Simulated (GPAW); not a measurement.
# MnAu (Pm-3m) in GPAW: single point with LDA

Aim: the single point of MnAu with LDA.

All numbers are computed with GPAW 26.7.0; they aren't measurements. Logs are shortened: lines on timing, memory, paths and dates and some standing lists are left out, and cuts for length are marked. The log counts tension as positive stress, the text compression.

**1. The crystal as given**

It takes space group Pm-3m (No. 221, cubic). The conventional cell has a = 3.208 Å, b = 3.208 Å, c = 3.208 Å, α = 90.00°, β = 90.00°, γ = 90.00°. Au (site symmetry m-3m) has 8 Mn at 2.78 Å as nearest neighbours. Mn (site symmetry m-3m) has 8 Au at 2.78 Å as nearest neighbours.

The cell comes from a database or a generator and needn't be the stable form of this composition.

**2. Single point, LDA, collinear spin, ferromagnetic start**

The input, run.py:

```python
from ase.dft.bandgap import bandgap
from ase.io import read, write
from ase.units import GPa
from gpaw import GPAW, PW

atoms = read('POSCAR')
atoms.set_initial_magnetic_moments([0.0, 5.0])

calc = GPAW(mode=PW(500),
            xc='LDA',
            kpts={'size': (7, 7, 7), 'gamma': True},
            occupations={'name': 'fermi-dirac', 'width': 0.05},
            nbands=26,
            maxiter=120,
            txt='gpaw.txt')
atoms.calc = calc
energy = atoms.get_potential_energy()
forces = atoms.get_forces()
stress = atoms.get_stress()
calc.write('gs.gpw')
write('result.traj', atoms)
print(f'Energy: {energy:.6f} eV')
print('Forces (eV/A):')
print(forces.round(4))
print('Stress (GPa):', (stress / GPa).round(3))
print('Moments:', calc.get_magnetic_moments().round(3))
print('Fermi level:', round(calc.get_fermi_level(), 4), 'eV')
print(f'Gap: {bandgap(calc)[0]:.4f} eV, direct: {bandgap(calc, direct=True)[0]:.4f} eV')
```

The input, POSCAR:

```
MnAu
1.0
    3.2077580700      0.0000000000      0.0000000000
    0.0000000000      3.2077580700      0.0000000000
    0.0000000000      0.0000000000      3.2077580700
Au Mn
1 1
Direct
    0.0000000000      0.0000000000      0.0000000000
    0.5000000000      0.5000000000      0.5000000000
```

Potentials or basis: the program's PAW data sets (release 1.2.1) made for this functional, pw.

Launch:

```sh
$ OMP_NUM_THREADS=1 python run.py
```

gpaw.txt:

```text
__  _  _
 | _ |_)|_||  |
 |__||  | ||/\| - 26.7.0

Input parameters:
  mode=PW(ecut=500.0),
  kpts=MonkhorstPack(size=(7, 7, 7), gamma=True),
  maxiter=120,
  nbands=26,
  occupations=Occupations(name='fermi-dirac', width=0.05),
  xc=XC(name='LDA')

Diagonalizing LCAO Hamiltonian
Converting LCAO to pw mode
   .-------.
  /|       |
 * |       |
 | |  Mn   |
 | .-------.
 |/       /
 Au------*

Atoms  # Å, Bohr magnetons
|   | symbol |        x |        y |        z |    initial magnetic moments |
|---|--------|----------|----------|----------|-----------------------------|
| 0 |     Au | 0.000000 | 0.000000 | 0.000000 | ( 0.0000,  0.0000,  0.0000) |
| 1 |     Mn | 1.603879 | 1.603879 | 1.603879 | ( 0.0000,  0.0000,  5.0000) |

Unit cell  # Å
| periodic |        x |        y |        z |  lengths |    angles |
|----------|----------|----------|----------|----------|-----------|
|      yes | 3.207758 | 0.000000 | 0.000000 | 3.207758 | 90.000000 |
|      yes | 0.000000 | 3.207758 | 0.000000 | 3.207758 | 90.000000 |
|      yes | 0.000000 | 0.000000 | 3.207758 | 3.207758 | 90.000000 |

Number of symmetries: 48
Symmetry operations  # r_c * U_cc + t_c -> r_c
|    | kind |            matrix            |
|----|------|------------------------------|
|  0 |  E   |  1, 0, 0,  0, 1, 0,  0, 0, 1 |
|  1 |  σ   |  1, 0, 0,  0, 1, 0,  0, 0,-1 |
|  2 |  σ   |  1, 0, 0,  0, 0, 1,  0, 1, 0 |
|  3 |  C4  |  1, 0, 0,  0, 0, 1,  0,-1, 0 |
|  4 |  C4  |  1, 0, 0,  0, 0,-1,  0, 1, 0 |
|  5 |  σ   |  1, 0, 0,  0, 0,-1,  0,-1, 0 |
|  6 |  σ   |  1, 0, 0,  0,-1, 0,  0, 0, 1 |
|  7 |  C2  |  1, 0, 0,  0,-1, 0,  0, 0,-1 |
|  8 |  σ   |  0, 1, 0,  1, 0, 0,  0, 0, 1 |
|  9 |  C2  |  0, 1, 0,  1, 0, 0,  0, 0,-1 |
| 10 |  C3  |  0, 1, 0,  0, 0, 1,  1, 0, 0 |
| 11 |  S6  |  0, 1, 0,  0, 0, 1, -1, 0, 0 |
| 12 |  S6  |  0, 1, 0,  0, 0,-1,  1, 0, 0 |
| 13 |  C3  |  0, 1, 0,  0, 0,-1, -1, 0, 0 |
| 14 |  C4  |  0, 1, 0, -1, 0, 0,  0, 0, 1 |
| 15 |  S4  |  0, 1, 0, -1, 0, 0,  0, 0,-1 |
| 16 |  C3  |  0, 0, 1,  1, 0, 0,  0, 1, 0 |
| 17 |  S6  |  0, 0, 1,  1, 0, 0,  0,-1, 0 |
| 18 |  σ   |  0, 0, 1,  0, 1, 0,  1, 0, 0 |
| 19 |  C4  |  0, 0, 1,  0, 1, 0, -1, 0, 0 |
| 20 |  C2  |  0, 0, 1,  0,-1, 0,  1, 0, 0 |
| 21 |  S4  |  0, 0, 1,  0,-1, 0, -1, 0, 0 |
| 22 |  S6  |  0, 0, 1, -1, 0, 0,  0, 1, 0 |
| 23 |  C3  |  0, 0, 1, -1, 0, 0,  0,-1, 0 |
| 24 |  S6  |  0, 0,-1,  1, 0, 0,  0, 1, 0 |
| 25 |  C3  |  0, 0,-1,  1, 0, 0,  0,-1, 0 |
| 26 |  C4  |  0, 0,-1,  0, 1, 0,  1, 0, 0 |
| 27 |  σ   |  0, 0,-1,  0, 1, 0, -1, 0, 0 |
| 28 |  S4  |  0, 0,-1,  0,-1, 0,  1, 0, 0 |
| 29 |  C2  |  0, 0,-1,  0,-1, 0, -1, 0, 0 |
| 30 |  C3  |  0, 0,-1, -1, 0, 0,  0, 1, 0 |
| 31 |  S6  |  0, 0,-1, -1, 0, 0,  0,-1, 0 |
| 32 |  C4  |  0,-1, 0,  1, 0, 0,  0, 0, 1 |
| 33 |  S4  |  0,-1, 0,  1, 0, 0,  0, 0,-1 |
| 34 |  S6  |  0,-1, 0,  0, 0, 1,  1, 0, 0 |
| 35 |  C3  |  0,-1, 0,  0, 0, 1, -1, 0, 0 |
| 36 |  C3  |  0,-1, 0,  0, 0,-1,  1, 0, 0 |
| 37 |  S6  |  0,-1, 0,  0, 0,-1, -1, 0, 0 |
| 38 |  σ   |  0,-1, 0, -1, 0, 0,  0, 0, 1 |
| 39 |  C2  |  0,-1, 0, -1, 0, 0,  0, 0,-1 |
| 40 |  σ   | -1, 0, 0,  0, 1, 0,  0, 0, 1 |
| 41 |  C2  | -1, 0, 0,  0, 1, 0,  0, 0,-1 |
| 42 |  C2  | -1, 0, 0,  0, 0, 1,  0, 1, 0 |
| 43 |  S4  | -1, 0, 0,  0, 0, 1,  0,-1, 0 |
| 44 |  S4  | -1, 0, 0,  0, 0,-1,  0, 1, 0 |
| 45 |  C2  | -1, 0, 0,  0, 0,-1,  0,-1, 0 |
| 46 |  C2  | -1, 0, 0,  0,-1, 0,  0, 0, 1 |
| 47 |  i   | -1, 0, 0,  0,-1, 0,  0, 0,-1 |

BZ-sampling:
  Number of BZ points: 343
  Number of IBZ points: 20

  Monkhorst-Pack size: [7, 7, 7]
  Monkhorst-Pack shift: [0, 0, 0]

K-points  # in reciprocal-cell coordinates
|     |                                coordinates |     weight |
|-----|--------------------------------------------|------------|
|   0 | (  0.00000000,   0.00000000,   0.00000000) | 0.00291545 |
|   1 | (  0.14285714,   0.00000000,   0.00000000) | 0.01749271 |
|   2 | (  0.14285714,   0.14285714,   0.00000000) | 0.03498542 |
|   3 | (  0.14285714,   0.14285714,   0.14285714) | 0.02332362 |
|   4 | (  0.28571429,   0.00000000,   0.00000000) | 0.01749271 |
|   5 | (  0.28571429,   0.14285714,   0.00000000) | 0.06997085 |
|   6 | (  0.28571429,   0.14285714,   0.14285714) | 0.06997085 |
|   7 | (  0.28571429,   0.28571429,   0.00000000) | 0.03498542 |
|   8 | (  0.28571429,   0.28571429,   0.14285714) | 0.06997085 |
|   9 | (  0.28571429,   0.28571429,   0.28571429) | 0.02332362 |
| ... |                                            |            |
|  19 | (  0.42857143,   0.42857143,   0.42857143) | 0.02332362 |

Plane wave coefficients: 861
Cutoff: 500.0 eV

Spin-components: 2 (collinear spins)
Bands:           26
Projectors:      12
Spin-degeneracy: 1
Datatype:        complex128

Parallelization:
  kpt:    1
  domain: 1
  band:   1

Density:
  Valence electrons: 26.0
  Components: 2
  Grid points: [18 18 18]
  Charge: 0.0  # |e|

Potential:
  Grid points: [18 18 18]

species:
  Au:
    name:    Gold
    Z:       79.0
    valence: 11
    core:    68
    charge:  0.0  # [|e|]
    compensation charges:
      type: gauss
      rc: 0.42  # [Å]
      lmax: 2
    cutoffs:
      filter: 2.33  # [Å]
      core: 2.81  # [Å]
    projectors
    | kind |    occ | energy [eV] | rcut [Å] |
    |------|--------|-------------|----------|
    |   6s |  1.000 |      -6.048 |    1.323 |
    |   6p |  0.000 |      -0.888 |    1.323 |
    |   5d | 10.000 |      -7.129 |    1.323 |
    |    s |        |      21.163 |    1.323 |
    |    p |        |      26.323 |    1.323 |
    |    d |        |      20.082 |    1.323 |

    Using partial waves for Au as LCAO basis

  Mn:
    name:    Manganese
    Z:       25.0
    valence: 15
    core:    10
    charge:  0.0  # [|e|]
    compensation charges:
      type: gauss
      rc: 0.38  # [Å]
      lmax: 2
    cutoffs:
      filter: 2.14  # [Å]
      core: 0.86  # [Å]
    projectors
    | kind |    occ | energy [eV] | rcut [Å] |
    |------|--------|-------------|----------|
    |   3s |  2.000 |     -85.387 |    1.275 |
    |   4s |  2.000 |      -5.282 |    1.275 |
    |   3p |  6.000 |     -54.493 |    1.281 |
    |   4p |  0.000 |      -1.471 |    1.281 |
    |   3d |  5.000 |      -7.009 |    1.138 |
    |    d |        |      20.203 |    1.138 |

    Using partial waves for Mn as LCAO basis

Reference energy: -547769.044909  # eV

eigensolver:
  PPCG
  Converge bands: occupied
  niter=2

density mixing:
  MSR1-Mixer
  Pratt-step length: 0.05
  Maximum mixing coefficient: 0.75
  Old densities: 10
  SVD Regularization: 0.005
  Good broyden scale: 1.0
  Trust region scale: 1.0
  Backstep threshold: 4.0
  History deletion threshold: 6.0
  Fourier metric: weight=20.0, sigma=0.015

occupation numbers:
  Fermi-Dirac:
    width: 0.0500  # eV

poisson solver:
  ecut: 4000.0  # eV

xc functional:
  name: None

convergence criteria:
- Maximum [total energy] change in last 3 cyles: 0.0005 eV / valence electron
- Maximum integral of absolute [dens]ity change: 0.0001 electrons / valence electron
- Maximum integral of absolute [eigenst]ate change: 4e-08 eV^2 / valence electron
maximum number of iterations: 120

SCF iterations
|iter     | |      energy | eigst |  dens |  magmom |
|---------|-|-------------|-------|-------|---------|
|iter:   1| |  -16.094057 | -0.06 |       |  +5.0042|
|iter:   2| |  -15.291249 | -2.45 | -0.82 |  +4.9475|
|iter:   3| |  -14.676318 | -2.30 | -0.97 |  +4.8173|
|iter:   4| |  -14.571824 | -2.40 | -1.23 |  +4.6143|
|iter:   5| |  -14.581557 | -4.06 | -1.61 |  +4.4636|
|iter:   6| |  -14.590769 | -3.98 | -1.86 |  +4.2288|
|iter:   7| |  -14.590774c| -5.48 | -2.55 |  +4.1808|
|iter:   8| |  -14.590722c| -6.18 | -3.08 |  +4.1707|
|iter:   9| |  -14.590708c| -7.33 | -3.73 |  +4.1683|
|iter:  10| |  -14.590705c| -7.75c| -4.22c|  +4.1681|

Converged in 10 steps
Energy contributions relative to reference atoms: (reference = -547769.044909)

Energy contributions:
  Kinetic:         -10.813688
  Coulomb:           9.687265
  Zero:              0.302001
  External:          0.000000
  Xc:              -13.760285
  Entropy:          -0.011994
  Spinorbit:         0.000000
  ----------------------------
  Free energy:     -14.596702
  Extrapolated:    -14.590705

dipole moment: (-11.193677, -11.193677, -11.193677)  # |e|*Ang

Total magnetic moment: (0.000000, 0.000000, 4.168116)

Local magnetic moments
|        x |        y |        z |
|----------|----------|----------|
| 0.000000 | 0.000000 | 0.117611 |  # Au   0
| 0.000000 | 0.000000 | 3.773499 |  # Mn   1

Fermi level: 8.436
Eigenvalues  # (at kpt = [0.000, 0.000, 0.000])
| band index |      eig [eV] | occ [0-1] |      eig [eV] | occ [0-1] |
|------------|---------------|-----------|---------------|-----------|
|          0 |       -72.125 |     1.000 |       -68.072 |     1.000 |
|        ... |               |           |               |           |
|          5 |         2.164 |     1.000 |         2.535 |     1.000 |
|          6 |         2.164 |     1.000 |         2.535 |     1.000 |
|          7 |         4.099 |     1.000 |         4.495 |     1.000 |
|          8 |         4.099 |     1.000 |         4.495 |     1.000 |
|          9 |         4.099 |     1.000 |         4.495 |     1.000 |
|         10 |         6.163 |     1.000 |         9.096 |     0.000 |
|         11 |         6.163 |     1.000 |         9.096 |     0.000 |
|         12 |         7.043 |     1.000 |        10.198 |     0.000 |
|         13 |         7.043 |     1.000 |        10.198 |     0.000 |
|         14 |         7.043 |     1.000 |        10.198 |     0.000 |
|         15 |        14.633 |     0.000 |        15.222 |     0.000 |
|         16 |        14.633 |     0.000 |        15.222 |     0.000 |
|         17 |        14.633 |     0.000 |        15.222 |     0.000 |
|         18 |        19.923 |     0.000 |        20.876 |     0.000 |
|         19 |        21.856 |     0.000 |        23.084 |     0.000 |
|        ... |               |           |               |           |
|         25 |        32.414 |     0.000 |        33.323 |     0.000 |

No gap
No difference between direct/indirect transitions

Forces  # eV/Ang
|        x |        y |        z |
|----------|----------|----------|
|  0.00000 |  0.00000 |  0.00000 |  # Au   0
| -0.00000 | -0.00000 | -0.00000 |  # Mn   1

Stress tensor  # eV/Ang^3
|        x |        y |        z |
|----------|----------|----------|
| 0.061134 | 0.000000 | 0.000000 |
| 0.000000 | 0.061134 | 0.000000 |
| 0.000000 | 0.000000 | 0.061134 |

# Writing to gs.gpw (mode='')
```

Wall time 18 s (1 thread of Arm Neoverse V2, shared host); peak memory 0.15 GiB.

Results:

```yaml
Free_energy: -14.5967 eV
Pressure: -9.8 GPa
Band_gap_on_the_k_mesh: none (metal or under the smearing width)
Net_moment: 4.17 μB per cell
Site_moments: Au +0.12; Mn +3.77 μB
```

Levels at points of the mesh, in eV from the Fermi level:
Spin up:
```csv
k point,band 12,band 13,band 14,band 15,band 16,band 17,band 18,band 19
"(0.00, 0.00, 0.00)",-2.27,-1.39,-1.39,-1.39,6.20,6.20,6.20,11.49
```
Spin down:
| k point | band 7 | band 8 | band 9 | band 10 | band 11 | band 12 | band 13 | band 14 | band 15 | band 16 |
| --- | --- | --- | --- | --- | --- | --- | --- | --- | --- | --- |
| (0.00, 0.00, 0.00) | -5.90 | -3.94 | -3.94 | -3.94 | 0.66 | 0.66 | 1.76 | 1.76 | 1.76 | 6.79 |

Caveat: with these Cu and Au data sets, volumes or pressures lay over 1.5 % or 2 GPa off other programs in two to four cells of ten; the cutoff is short for stress and forces, so pressures can be off by a GPa or more. Spin-orbit coupling is left out, which matters for the levels of Au.
